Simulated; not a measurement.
# TiTe2 (P-3m1): a series of runs

One crystal, TiTe2, is run at these levels: PBEsol, RPBE, revPBE; tasks: relaxation of cell and atoms.

Program: an electronic-structure code. These are calculated values, not measurements. Logs are shortened: lines on timing, memory, paths and dates and some standing lists are left out, and cuts for length are marked.

## 1. The crystal as given

The structure is trigonal, space group P-3m1 (No. 164). Conventional cell: a = 3.777 Å, b = 3.777 Å, c = 6.498 Å, α = 90.00°, β = 90.00°, γ = 120.00°. Te (site symmetry 3m) has 3 Ti at 2.77 Å as nearest neighbours. Around Ti (site symmetry -3m) lie 6 Te at 2.77 Å.

## 2. Relaxation of cell and atoms, PBEsol

input.yaml reads:

```yaml
crystal:
  lattice:
    - [3.777, 0.0, 0.0]
    - [-1.8885, 3.2709779501, 0.0]
    - [0.0, 0.0, 6.498]
  atoms:
    - { symbol: Te, position: [0.3333333333, 0.6666666667, 0.7372] }
    - { symbol: Te, position: [0.6666666667, 0.3333333333, 0.2628] }
    - { symbol: Ti, position: [0.0, 0.0, 0.0] }
kpoints:
  mp_grid: { grid: [8, 8, 4] }
scf:
  occupations: { method: fermi_dirac, width: 0.05 }
hamiltonian:
  xc: pbesol
  pseudopotentials: { kind: all_electron, lapw: { basis_error: 0.002 } }
output:
  forces: true
  stress: true
relax:
  f_tol: 0.02
  max_steps: 60
  cell: {}
```

Potentials or basis: all-electron LAPW, scalar-relativistic.

Started as:

```
> dft run input.yaml --threads 2 --pin off --max-ram 6144MiB --backend cpu --events-out ev --progress --plain --runs-dir out
```

Log:

```text
Warning: RAYON_NUM_THREADS=2 ignored (pool sized by the plan → 2); use --threads N
The last accepted step is kept in <dir> (removed where the run ends without a failure and the disk answers)
LAPW: plane waves up to 7.888 Å⁻¹, error target 2.0e-3 eV per atom; small_component_spin mean_spin; Ti in spheres of 1.304 Å, 12 of its electrons in bands, Dirac shells []; Te in spheres of 1.383 Å, 24 of its electrons in bands, Dirac shells [] (how accurate: hamiltonian.pseudopotentials.lapw.basis_error, Limitations)
Engine: dft, aarch64-unknown-linux-gnu
Pseudopotentials: kind: all_electron
Pseudopotential: Te, LAPW, valence charge 24, lapw/all_electron/scalar/gaussian/Te, Koelling and Harmon's equation, gaussian nucleus
Pseudopotential: Ti, LAPW, valence charge 12, lapw/all_electron/scalar/gaussian/Ti, Koelling and Harmon's equation, gaussian nucleus
Functional definition: PBEsol
  exchange = pbesol_x
  correlation = pbesol_c
Crystal: 3 atoms, lattice volume = 80.279 Å³
Basis set: ecut = 237.05145528447142 eV, 665 PW (Γ), exchange–correlation at level 2
Bands: 36, of which v1, the nominal top of the filled ones, is band 30 counted from 1 (29 counted from 0)
Symmetry: 12 space group operations
Space group: P-3m1 (ITA 164), of the structure as read, at distance tolerance 4.3e-5 Å
k-points: 35 of 256
Non-local potential: Te, projectors of the file, none
Non-local potential: Ti, projectors of the file, none
Initial density: superposition of atomic densities (chi_scale 0.1, normalization cell, long waves kept (reshape's long-wave potential 0.06 eV rms))
Initial wavefunctions: plane waves of lowest kinetic energy (no species holds an atomic orbital)
Functional: x = pbesol(κ = 0.804, μ = 0.12345679012345678), c = pbesol(β = 0.046)
iter 1 solved again at ethr=2.09e-3 eV; its pass at ethr=1.00e-1 eV (dr2=1.26e0 eV) is discarded
SCF iter   1: F=—  HF=-392821.904814 eV  |F-HF|=—  |Δ(HF+E_count)|=         —  Δρ=2.07e-2  dr2=1.26e0  ethr=2.09e-3  ⟨swp⟩=2.0  Hψ=8605  notcnv=0
preconditioner: auto → LDOS  [metal: Δε(μ)=0.038 eV  Ē_g=6.942 eV  σ=0.050 eV  W_gap=0.18  n_scr=22 (ndim 8)  ℏωp=16.6 eV  f_vac=0.017  D(μ)=1.36/eV (n_scr^D=2)  β→1.0]
SCF iter   2: F=—  HF=-392821.912203 eV  |F-HF|=—  |Δ(HF+E_count)|=   7.39e-3  Δρ=1.78e-2  dr2=1.55e0  ethr=2.09e-3  ⟨swp⟩=3.3  Hψ=4213  notcnv=0
iter 3 solved again at ethr=1.88e-5 eV; its pass at ethr=2.09e-3 eV (dr2=1.13e-2 eV) is discarded
SCF iter   3: F=—  HF=-392821.609358 eV  |F-HF|=—  |Δ(HF+E_count)|=   3.03e-1  Δρ=3.11e-3  dr2=1.10e-2  ethr=1.88e-5  ⟨swp⟩=2.3  Hψ=6528  notcnv=0
SCF iter   4: F=—  HF=-392821.606693 eV  |F-HF|=—  |Δ(HF+E_count)|=         —  Δρ=9.23e-4  dr2=7.83e-4  ethr=1.84e-5  ⟨swp⟩=2.5  Hψ=3675  notcnv=0
the basis was enlarged: its passes take 34.1 KiB over the memory plan, 2 of 2 planned eigensolver slots
SCF iter   5: F=—  HF=-392821.606133 eV  |F-HF|=—  |Δ(HF+E_count)|=   5.60e-4  Δρ=2.79e-4  dr2=1.07e-4  ethr=1.31e-6  ⟨swp⟩=2.0  Hψ=3629  notcnv=0
SCF iter   6: F=—  HF=-392821.606126 eV  |F-HF|=—  |Δ(HF+E_count)|=   6.75e-6  Δρ=6.76e-5  dr2=3.31e-6  ethr=1.78e-7  ⟨swp⟩=2.0  Hψ=3628  notcnv=0
SCF iter   7: F=—  HF=-392821.606127 eV  |F-HF|=—  |Δ(HF+E_count)|=   9.79e-7  Δρ=1.48e-5  dr2=1.22e-7  ethr=5.51e-9  ⟨swp⟩=2.1  Hψ=3630  notcnv=0
SCF iter   8: F=-392821.606127 eV  HF=-392821.606127 eV  |F-HF|=1.11e-9  |Δ(HF+E_count)|=   1.80e-8  Δρ=2.74e-6  dr2=4.42e-9  ethr=2.04e-10  ⟨swp⟩=2.1  Hψ=3633  notcnv=0
SCF 1 converged in 8 iterations: F = -392821.606127 eV  dr2 = 4.42e-9
relax step   1: F+E_penalty+E_count = -392821.60612744 eV  Δ(F+E_penalty+E_count) = +0.000e0 eV  max|allowed force component| = 1.286e-1 eV/Å  Δτ_max = 0.0000 Å  P = -2.276 GPa  Ω = 80.279 Å³  (8 SCF iters, accepted)
Crystal: 3 atoms, lattice volume = 72.707 Å³
Basis set: ecut = 253.23855469987808 eV, 665 PW (Γ), exchange–correlation at level 2
Initial density: handed on by an earlier stage of this run
Initial wavefunctions: those handed on with the density
iter 1 solved again at ethr=1.32e-4 eV; its pass at ethr=1.00e-1 eV (dr2=7.89e-2 eV) is discarded
SCF iter   1: F=—  HF=-392821.621690 eV  |F-HF|=—  |Δ(HF+E_count)|=         —  Δρ=6.39e-3  dr2=8.32e-2  ethr=1.32e-4  ⟨swp⟩=3.3  Hψ=7058  notcnv=0
preconditioner: auto → LDOS  [metal: Δε(μ)=0.079 eV  Ē_g=7.184 eV  σ=0.050 eV  W_gap=0.37  n_scr=22 (ndim 8)  ℏωp=17.4 eV  f_vac=0.012  D(μ)=1.51/eV (n_scr^D=2)  β→1.0]
SCF iter   2: F=—  HF=-392821.615144 eV  |F-HF|=—  |Δ(HF+E_count)|=   6.55e-3  Δρ=3.78e-3  dr2=3.86e-2  ethr=1.32e-4  ⟨swp⟩=2.1  Hψ=3822  notcnv=0
iter 3 solved again at ethr=1.14e-6 eV; its pass at ethr=6.43e-5 eV (dr2=6.83e-4 eV) is discarded
SCF iter   3: F=—  HF=-392821.608663 eV  |F-HF|=—  |Δ(HF+E_count)|=   6.48e-3  Δρ=5.72e-4  dr2=6.86e-4  ethr=1.14e-6  ⟨swp⟩=2.1  Hψ=6284  notcnv=0
SCF iter   4: F=—  HF=-392821.608581 eV  |F-HF|=—  |Δ(HF+E_count)|=   8.18e-5  Δρ=7.68e-5  dr2=5.67e-6  ethr=1.14e-6  ⟨swp⟩=2.0  Hψ=3619  notcnv=0
SCF iter   5: F=—  HF=-392821.608577 eV  |F-HF|=—  |Δ(HF+E_count)|=   4.31e-6  Δρ=2.31e-5  dr2=7.49e-7  ethr=9.45e-9  ⟨swp⟩=3.0  Hψ=3731  notcnv=0
SCF iter   6: F=-392821.608577 eV  HF=-392821.608577 eV  |F-HF|=5.90e-8  |Δ(HF+E_count)|=   1.32e-7  Δρ=6.92e-6  dr2=5.56e-8  ethr=1.25e-9  ⟨swp⟩=2.0  Hψ=3617  notcnv=0
SCF 2 converged in 6 iterations: F = -392821.608577 eV  dr2 = 5.56e-8
relax step   2: F+E_penalty+E_count = -392821.60857698 eV  Δ(F+E_penalty+E_count) = -2.450e-3 eV  max|allowed force component| = 9.524e-2 eV/Å  Δτ_max = 0.0789 Å  P = +1.873 GPa  Ω = 72.707 Å³  (6 SCF iters, accepted)
Crystal: 3 atoms, lattice volume = 76.896 Å³
Basis set: ecut = 243.95561018560434 eV, 665 PW (Γ), exchange–correlation at level 2
iter 1 solved again at ethr=1.42e-5 eV; its pass at ethr=1.00e-1 eV (dr2=8.50e-3 eV) is discarded
SCF iter   1: F=—  HF=-392821.631419 eV  |F-HF|=—  |Δ(HF+E_count)|=         —  Δρ=2.52e-3  dr2=6.25e-3  ethr=1.42e-5  ⟨swp⟩=4.1  Hψ=7704  notcnv=0
preconditioner: auto → LDOS  [metal: Δε(μ)=0.073 eV  Ē_g=7.130 eV  σ=0.050 eV  W_gap=0.31  n_scr=22 (ndim 8)  ℏωp=16.9 eV  f_vac=0.027  D(μ)=1.42/eV (n_scr^D=2)  β→1.0]
SCF iter   2: F=—  HF=-392821.631131 eV  |F-HF|=—  |Δ(HF+E_count)|=   2.88e-4  Δρ=1.28e-3  dr2=2.38e-3  ethr=1.04e-5  ⟨swp⟩=3.0  Hψ=3885  notcnv=0
[... 16 lines left out ...]
SCF iter   5: F=-392821.632791 eV  HF=-392821.632791 eV  |F-HF|=4.42e-9  |Δ(HF+E_count)|=   1.08e-6  Δρ=7.97e-6  dr2=3.92e-8  ethr=2.41e-9  ⟨swp⟩=2.8  Hψ=3693  notcnv=0
SCF 4 converged in 5 iterations: F = -392821.632791 eV  dr2 = 3.92e-8
relax step   4: F+E_penalty+E_count = -392821.63279121 eV  Δ(F+E_penalty+E_count) = -3.086e-3 eV  max|allowed force component| = 1.173e-3 eV/Å  Δτ_max = 0.0243 Å  P = -0.102 GPa  Ω = 76.393 Å³  (5 SCF iters, accepted)
Crystal: 3 atoms, lattice volume = 76.218 Å³
Basis set: ecut = 245.40044335671152 eV, 665 PW (Γ), exchange–correlation at level 2
iter 1 solved again at ethr=9.13e-8 eV; its pass at ethr=1.00e-1 eV (dr2=5.48e-5 eV) is discarded
SCF iter   1: F=—  HF=-392821.632852 eV  |F-HF|=—  |Δ(HF+E_count)|=         —  Δρ=1.19e-4  dr2=2.14e-5  ethr=9.13e-8  ⟨swp⟩=4.5  Hψ=7079  notcnv=0
preconditioner: auto → LDOS  [metal: Δε(μ)=0.031 eV  Ē_g=7.100 eV  σ=0.050 eV  W_gap=0.16  n_scr=22 (ndim 8)  ℏωp=17.0 eV  f_vac=0.020  D(μ)=1.44/eV (n_scr^D=2)  β→1.0]
SCF iter   2: F=—  HF=-392821.632851 eV  |F-HF|=—  |Δ(HF+E_count)|=   1.50e-6  Δρ=7.19e-5  dr2=9.98e-6  ethr=3.57e-8  ⟨swp⟩=2.5  Hψ=3656  notcnv=0
iter 3 solved again at ethr=4.48e-10 eV; its pass at ethr=1.66e-8 eV (dr2=2.69e-7 eV) is discarded
SCF iter   3: F=—  HF=-392821.632848 eV  |F-HF|=—  |Δ(HF+E_count)|=   2.62e-6  Δρ=1.36e-5  dr2=2.70e-7  ethr=4.48e-10  ⟨swp⟩=2.0  Hψ=6237  notcnv=0
SCF iter   4: F=-392821.632848 eV  HF=-392821.632848 eV  |F-HF|=1.29e-8  |Δ(HF+E_count)|=   6.01e-8  Δρ=2.11e-6  dr2=8.51e-9  ethr=4.48e-10  ⟨swp⟩=2.0  Hψ=3622  notcnv=0
SCF 5 converged in 4 iterations: F = -392821.632848 eV  dr2 = 8.51e-9
relax step   5: F+E_penalty+E_count = -392821.63284829 eV  Δ(F+E_penalty+E_count) = -5.708e-5 eV  max|allowed force component| = 4.024e-3 eV/Å  Δτ_max = 0.0024 Å  P = -0.024 GPa  Ω = 76.218 Å³  (4 SCF iters, accepted)
iter 1 solved again at ethr=1.80e-11 eV; its pass at ethr=1.00e-1 eV (dr2=1.08e-8 eV) is discarded
SCF iter   1: F=—  HF=-392821.632857 eV  |F-HF|=—  |Δ(HF+E_count)|=         —  Δρ=4.79e-6  dr2=1.15e-8  ethr=1.80e-11  ⟨swp⟩=5.1  Hψ=8411  notcnv=0  reapply=11
preconditioner: auto → LDOS  [metal: Δε(μ)=0.031 eV  Ē_g=7.101 eV  σ=0.050 eV  W_gap=0.15  n_scr=22 (ndim 8)  ℏωp=17.0 eV  f_vac=0.020  D(μ)=1.44/eV (n_scr^D=2)  β→1.0]
SCF iter   2: F=-392821.632857 eV  HF=-392821.632857 eV  |F-HF|=2.08e-8  |Δ(HF+E_count)|=   1.23e-7  Δρ=1.87e-6  dr2=1.54e-8  ethr=1.80e-11  ⟨swp⟩=3.0  Hψ=3894  notcnv=0
SCF 6 converged in 2 iterations: F = -392821.632857 eV  dr2 = 1.54e-8
relax step   6: F+E_penalty+E_count = -392821.63285691 eV  Δ(F+E_penalty+E_count) = -8.618e-6 eV  max|allowed force component| = 3.883e-3 eV/Å  Δτ_max = 0.0000 Å  P = -0.023 GPa  Ω = 76.218 Å³  stress off target by 4.35e-2 GPa  SCF on the basis re-selected at this cell (its energy is not comparable with the rows above)  (2 SCF iters)
basis re-selected at this cell: Δ(F+E_penalty+E_count) = -8.618e-6 eV, ΔP = +0.001 GPa vs the last step (what re-selecting the basis moved, after the strain that the cell walked since its last selection, with what the two solves' SCF thresholds leave and, on support functions, any second-order correction that the steps lacked; it is no measure of the basis error at this ecutwfc). This SCF's stress stands 4.35e-2 GPa from its target on what of the cell is left free (relax.cell.stress_tol is 5.00e-2 GPa) and its largest allowed force component is 3.88e-3 eV/Å (relax.f_tol is 2.00e-2 eV/Å): within both
SCF converged after 2 iterations
Free energy (F): -392821.632857 eV
Harris-Foulkes:  -392821.632857 eV  (|F-HF|=2.08e-8)
Internal energy: -392821.621113 eV  (E = F + TS)
E sigma→0 (E₀):  -392821.626985 eV
Entropy (-TS):   -0.011744 eV (-3.915 meV/atom)
Fermi energy:    12.822452 eV
--- Per-component energies (eV) ---
  E_band       = -2293.985922
  E_kinetic    = 413744.329938
  E_xc         = -10546.687343
  E_electrostatic = -796019.263708  (all electrons and nuclei)
  E_smearing   = -0.011744  (= −TS)
  E_closure    = 0.000000  (closes the sum)
  E_atoms      = -392805.220994  (free atoms, spherical and without spin; not in F)
  Σ components = -392821.632857   (vs F -392821.632857, Δ=0.00e0)
  Basis errors (estimates in eV, not in F): energy 7.9e-4 per atom: plane waves 7.2e-4 (4.2e-4 summed), levels above the bands 1.1e-36, relativity 7.7e-9, radial functions 6.6e-5, core shells 8.3e-7; eigenvalues (radial functions only) 8.2e-7; not estimated: angular momenta, meshes, grids; target (lapw.basis_error) 2.0e-3; muffin-tin radii Ti 1.281 Å, Te 1.359 Å
--- Forces (eV/Å), atoms counted from 1 ---
  atom   1  Te     0.00000000    -0.00000000     0.00388287
  atom   2  Te    -0.00000000     0.00000000    -0.00388287
  atom   3  Ti     0.00000000     0.00000000     0.00000000
  max |Σ_I F_I| component: 5.78e-19 eV/Å
--- Stress (GPa, compression-positive) ---
       -0.012289      -0.000000      -0.000000
       -0.000000      -0.012289      -0.000000
       -0.000000      -0.000000      -0.043492
  P = ⅓ Tr σ = -0.0227 GPa (-0.227 kbar)
--- Relaxed structure (5 steps of the walk, 5 accepted, 1 SCFs on fresh bases) ---
  F+E_penalty+E_count = -392821.63285691 eV   max|allowed force component| = 3.883e-3 eV/Å   (the final SCF, on the basis selected at the relaxed cell)
  cell:  # Å, volume = 76.2176 Å³
    - [3.7060817179408736, -3.484895843587198e-33, -1.582860356378462e-17]
    - [-1.8530408589704368, 3.209560916237871, 7.91430178189231e-18]
    - [-2.7231735757843624e-17, -5.608656320143474e-33, 6.40758857893417]
  atoms:
    - { symbol: Te, position: [0.3333333333333333, 0.6666666666666666, 0.7322068417161937] }
    - { symbol: Te, position: [0.6666666666666665, 0.3333333333333333, 0.2677931582838061] }
    - { symbol: Ti, position: [1.3735825238942751e-34, -1.1763088629780836e-34, 0.0] }
```

It took 37 s on 2 threads of Arm Neoverse V2, shared host; peak memory 0.41 GiB.

Results:

| Quantity | Value |
| --- | --- |
| Free energy | -392821.6329 eV |
| Relaxed volume | 25.41 Å³/atom |
| Relaxed cell | a = 3.706 Å, b = 3.706 Å, c = 6.408 Å, α = 90.00°, β = 90.00°, γ = 120.00° |
| Space group after relaxing (to 0.05 Å) | P-3m1 (No. 164) |
| Energy gained by relaxing | 8.9 meV/atom |
| Ionic steps | 6 |
| Pressure after relaxing | 0.0 GPa |
| Largest force after relaxing | 0.004 eV/Å |

Forces on the atoms (eV/Å):
```
Te   0.000  0.000  0.004
Te   0.000  0.000 -0.004
Ti   0.000  0.000  0.000
```

Step by step:
| step | energy change (eV) | largest force (eV/Å) | volume (Å³) |
| --- | --- | --- | --- |
| 1 | 0.0000 | 0.1286 | 80.28 |
| 2 | -0.0024 | 0.0952 | 72.71 |
| 3 | -0.0236 | 0.1443 | 76.90 |
| 4 | -0.0267 | 0.0012 | 76.39 |
| 5 | -0.0267 | 0.0040 | 76.22 |
| 6 | -0.0267 | 0.0039 | 76.22 |

Final structure:
```yaml
crystal:
  lattice:
    - [3.70608, 0.00000, 0.00000]
    - [-1.85304, 3.20956, 0.00000]
    - [0.00000, 0.00000, 6.40759]
  atoms:
    - { symbol: Te, position: [0.33333, 0.66667, 0.73221] }
    - { symbol: Te, position: [0.66667, 0.33333, 0.26779] }
    - { symbol: Ti, position: [0.00000, 0.00000, 0.00000] }
```

Caveat: this functional lacks dispersion, which binds the layers, so the pressure and a relaxed spacing across them are unreliable.

## 3. Relaxation of cell and atoms, RPBE

Changes to input.yaml since step 2:

```diff
@@ -14,3 +14,3 @@
 hamiltonian:
-  xc: pbesol
+  xc: rpbe
   pseudopotentials: { kind: all_electron, lapw: { basis_error: 0.002 } }
```

Potentials or basis: all-electron LAPW, scalar-relativistic.

Started as:

```
> dft run input.yaml --threads 2 --pin off --max-ram 6144MiB --backend cpu --events-out ev --progress --plain --runs-dir out
```

Run time: 2.4 min. Hardware: 2 threads of Arm Neoverse V2, shared host; peak memory 0.44 GiB.

It converged, with:

- Free energy: -393026.3658 eV
- Relaxed volume: 38.59 Å³/atom
- Relaxed cell: a = 3.811 Å, b = 3.811 Å, c = 9.206 Å, α = 90.00°, β = 90.00°, γ = 120.00°
- Space group after relaxing (to 0.05 Å): P-3m1 (No. 164)
- Energy gained by relaxing: 49.4 meV/atom
- Ionic steps: 14
- Pressure after relaxing: 0.0 GPa
- Band gap on the k mesh: none (metal or under the smearing width)

The path:
```csv
step,energy change (eV),largest force (eV/Å),volume (Å³)
1,0.0000,0.0896,80.28
2,-0.0615,0.0505,89.47
3,-0.0789,0.0427,90.13
4,-0.1008,0.0728,92.49
5,-0.1190,0.0196,95.80
6,-0.1322,0.0188,100.71
7,-0.1408,0.0043,104.49
8,-0.1449,0.0039,107.23
9,-0.1473,0.0382,111.07
10,-0.1479,0.0012,113.08
11,-0.1481,0.0038,114.78
12,-0.1481,0.0017,115.52
13,-0.1482,0.0005,115.77
14,-0.1481,0.0004,115.77
```

Final structure:
```xyz
3
Lattice="3.8106 0.0000 0.0000 -1.9053 3.3001 0.0000 0.0000 0.0000 9.2062" Properties=species:S:1:pos:R:3 pbc="T T T"
Te    0.0000    2.2001    7.4654
Te    1.9053    1.1000    1.7409
Ti    0.0000    0.0000    0.0000
```

Levels at points of the mesh, in eV from the Fermi level:
| k point | band 28 | band 29 | band 30 | band 31 | band 32 | band 33 |
| --- | --- | --- | --- | --- | --- | --- |
| (0.00, 0.00, 0.00) | -1.16 | 0.42 | 0.42 | 0.51 | 1.02 | 1.02 |
| (0.00, 0.00, -0.50) | -1.41 | 0.42 | 0.42 | 0.62 | 1.01 | 1.01 |
| (0.00, -0.50, 0.00) | -1.74 | -1.72 | -0.70 | -0.04 | 1.13 | 1.45 |
| (0.00, -0.50, -0.50) | -1.72 | -1.68 | -0.69 | -0.06 | 1.13 | 1.45 |

Caveat: the volume moved by over 15 %; this functional lacks dispersion, which binds the layers, so the pressure and a relaxed spacing across them are unreliable, and here the layers came unbound. RPBE and its kin give volumes clearly too large for solids.

(Continued in part 2 of 2.)
